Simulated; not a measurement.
A 3-atom cell of YHSe (P-6m2) from a materials database was relaxed with 5 functionals in a PAW code, cell and atoms free, the symmetry of the start kept (meshes: PBE 12×12×6, r2SCAN 12×12×6, PBEsol 12×12×6, LDA 12×12×6, HSE06 6×6×4). Spin-unpolarised throughout; all numbers are computed.

The HSE06 result:
Space group P-6m2 (No. 187). a = 3.828 Å, b = 3.828 Å, c = 3.902 Å, α = 90.00°, β = 90.00°, γ = 120.00°
```json
{"atom": "Y", "site": "1a", "symmetry": "-6m2", "x": "0.0000", "y": "0.0000", "z": "0.0000"}
{"atom": "H", "site": "1c", "symmetry": "-6m2", "x": "0.3333", "y": "0.6667", "z": "0.0000"}
{"atom": "Se", "site": "1f", "symmetry": "-6m2", "x": "0.6667", "y": "0.3333", "z": "0.5000"}
```

It is hexagonal, P-6m2 (No. 187); conventional cell a = 3.828 Å, c = 3.902 Å, 16.51 Å³ an atom. Around Y lie 3 H at 2.21 Å and 6 Se at 2.95 Å; around H lie 3 Y at 2.21 Å and 6 Se at 2.95 Å; around Se lie 6 Y at 2.95 Å and 6 H at 2.95 Å.

(1) How does the cell change with PBEsol?

(2) How does the cell change with PBE?

(3) Held at the r2SCAN cell, what mean stress do LDA and PBE find, and does its sign point to their own minimum?

Results:

(1) a = 3.795 Å, c = 3.851 Å; the volume differs by -3.0 % from HSE06's. Y has 3 H at 2.19 Å and 6 Se at 2.92 Å; H has 3 Y at 2.19 Å and 6 Se at 2.92 Å; Se has 6 Y at 2.92 Å and 6 H at 2.92 Å.

(2) a = 3.844 Å, c = 3.917 Å; the volume differs by +1.2 % from HSE06's. Y is surrounded by 3 H at 2.22 Å and 6 Se at 2.96 Å; H is surrounded by 3 Y at 2.22 Å and 6 Se at 2.96 Å; Se is surrounded by 6 Y at 2.96 Å and 6 H at 2.96 Å.

(3) Yes. LDA -5.59 GPa, and its relaxed volume is -6.4 % from r2SCAN's; PBE +0.19 GPa, and its relaxed volume is +0.2 % from r2SCAN's. Compression counts positive, so a positive stress asks for a larger cell.

Wall time of the runs with 3 atoms in the input: LDA single point, 6.7 s; PBE band structure, 9.2 s; PBE relaxation, 19 s; PBEsol relaxation, 25 s; LDA relaxation, 30 s; r2SCAN relaxation, 46 s; HSE06 relaxation, 2.5 min. They ran on 2 threads of Arm Neoverse N1. Launch command: `dft run input.yaml --threads 2 --pin off --max-ram 2211MiB --backend cpu --events-out ev --progress --plain --runs-dir out`. Each time covers all that its run computed. The hosts were shared with other jobs. The program was a development build.
